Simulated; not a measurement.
**Hf: the effect of functional**

Hf:

```
CELL_PARAMETERS angstrom
0.00000 2.23470 2.23470
2.23470 0.00000 2.23470
2.23470 2.23470 0.00000
ATOMIC_POSITIONS crystal
Hf 0.00000 0.00000 0.00000
```

This isn't the form of Hf at room conditions, which is hcp.

The cell isn't the ideal one: volume scaled by 1.02.

Alike in all runs:

* Program: an electronic-structure code
* Task: single point
* Potentials or basis: all-electron LAPW, scalar-relativistic
* Cutoff: 208 eV (chosen from the basis error)
* Basis error allowed: 0.001 eV/atom
* k mesh: 10 × 10 × 10
* Occupations: fermi-dirac, width 0.05 eV
* Spin: no spin polarisation

Problem. One run gave: pressure 0.5 GPa. Which functional did it use?
A. r2SCAN
B. PBEsol
C. LDA

Solution. A.

| functional | pressure (GPa) |
| --- | --- |
| LDA | -7.6 |
| PBEsol | -3.7 |
| r2SCAN | 0.5 |

Wall times: LDA single point, 4.6 s; PBEsol single point, 5.2 s; r2SCAN single point, 8 s. They ran on one thread of AMD EPYC 7R13 (Zen 3). Each time covers all that its run computed. The hosts were shared, so the times are rough. The program was a development build.
